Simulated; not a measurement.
# Calculated quadrupolar parameters for ZrO2

The cell is a measured structure from the Crystallography Open Database (COD), atoms as given.

```xyz
12
Lattice="5.0701 0.0000 0.0000 0.0000 5.2095 0.0000 -0.7629 0.0000 5.1412" Properties=species:S:1:pos:R:3 pbc="T T T"
Zr    1.2357    0.1938    1.0750
Zr    3.4528    2.7985    1.4956
Zr    3.0714    5.0157    4.0662
Zr    0.8543    2.4110    3.6456
O     0.1705    1.8556    1.6493
O     4.5181    4.4604    0.9213
O     4.1366    3.3539    3.4919
O    -0.2110    0.7491    4.2199
O     1.8783    3.9509    2.5156
O     2.8103    1.3461    0.0550
O     2.4288    1.2586    2.6256
O     1.4968    3.8634    5.0862
```

Atoms are numbered from 1 in the order listed; like atoms form one site, named after its first atom.

Level of theory: DFT, PBE, plane waves and PAW (field gradients read without the response of the frozen cores, which leaves them typically 4 to 6 % off), scalar-relativistic, 420 eV cutoff, Γ-centred 4×4×4 k-points, Fermi–Dirac smearing 0.02 eV.

V_zz is the principal component of the electric field gradient with the largest magnitude, η = (V_xx − V_yy)/V_zz and C_Q = eQV_zz/h. Directions are in the Cartesian axes of the cell vectors above, for the atom listed; none is given where the gradient is under 0.02 or η is above 0.95.

**Question.** Which values are expected at the nuclei?

**Answer.** 

```json
{"site": "Zr", "first atom": "1", "first shell": "7 O at 2.03–2.23 Å", "V_zz (10²¹ V/m²)": "7.00", "η": "0.43", "direction of V_zz (x, y, z)": "-0.37 -0.10 0.92"}
{"site": "O5", "first atom": "5", "first shell": "3 Zr at 2.03–2.18 Å", "V_zz (10²¹ V/m²)": "1.60", "η": "0.71", "direction of V_zz (x, y, z)": "-0.34 0.44 0.83"}
{"site": "O9", "first atom": "9", "first shell": "4 Zr at 2.14–2.23 Å", "V_zz (10²¹ V/m²)": "-1.25", "η": "0.61", "direction of V_zz (x, y, z)": "0.20 0.29 0.94"}
```

At this cell the PBE pressure is 10 GPa, so with PBE the cell would grow if it were relaxed. The entry's cell may itself be off. The largest force is 0.4 eV/Å, so the atoms aren't at the calculated equilibrium and relaxing them would move these values. Without spin–orbit coupling (the program notes it for Zr) the gradients can shift by some per cent, and by up to a factor of two, as the program warns.

Timing: the run behind this (12 atoms in its input) took 9 s of wall time on one thread of AMD EPYC 9R14 (Zen 4), with a peak memory of 0.53 GiB. Launch command: `dft run input.yaml --threads 1 --pin off --max-ram 3072MiB --backend cpu --events-out ev --progress --plain --runs-dir out`. The host was shared with other jobs. The program was a development build.
